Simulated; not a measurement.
**Notes on WCl6**

```
W Cl
1.0
     3.08251    5.33906    0.00000
    -3.08251    5.33906    0.00000
    -3.08251    1.77968    5.63033
W Cl
1 6
Cartesian
  0.0000 0.0000 0.0000
  -2.1732 6.9141 1.3513
  1.2638 5.3391 1.3513
  -2.1732 3.7640 1.3513
  -0.9093 5.5437 4.2791
  -4.3463 7.1187 4.2791
  -0.9093 8.6938 4.2791
```

Single point with r2SCAN, no spin polarisation. Cutoff 500 eV, PAW datasets, 6×6×6 Γ-centred k mesh, fermi-dirac filling (width 0.1 eV).

Task: Is the cell too large or too small?

Result: The pressure is 2.8 GPa (compression positive), so with the atoms held at these fractions the cell would first expand. The principal stresses 1.3, 3.5, 3.5 GPa differ, so its shape would change too.

Task: Which orbitals make up the band edges?

Result: Within 0.7 eV of the edges, the states project mainly on Cl p (99 %) below the gap and on W d (59 %) and Cl p (39 %) above it.

Task: Is there a gap, and of what kind?

Result: The gap is 2.01 eV, indirect (the least direct gap found is 2.06 eV).

Task: Where is the largest force?

Result: The largest is on Cl2 (and as large on other atoms): 0.73 eV/Å, components (0.34, 0.63, 0.11). It makes 152° with the line to a nearest neighbour, W1 at 2.27 Å, pointing away from it.

Origin: a database entry at a rescaled volume. Caveats: no spin-orbit coupling, which can shift this gap by tenths of an eV.

Run time: the run behind this (7 atoms in its input) needed 66 s (wall time) on one thread (processor not recorded). The program was a development build.
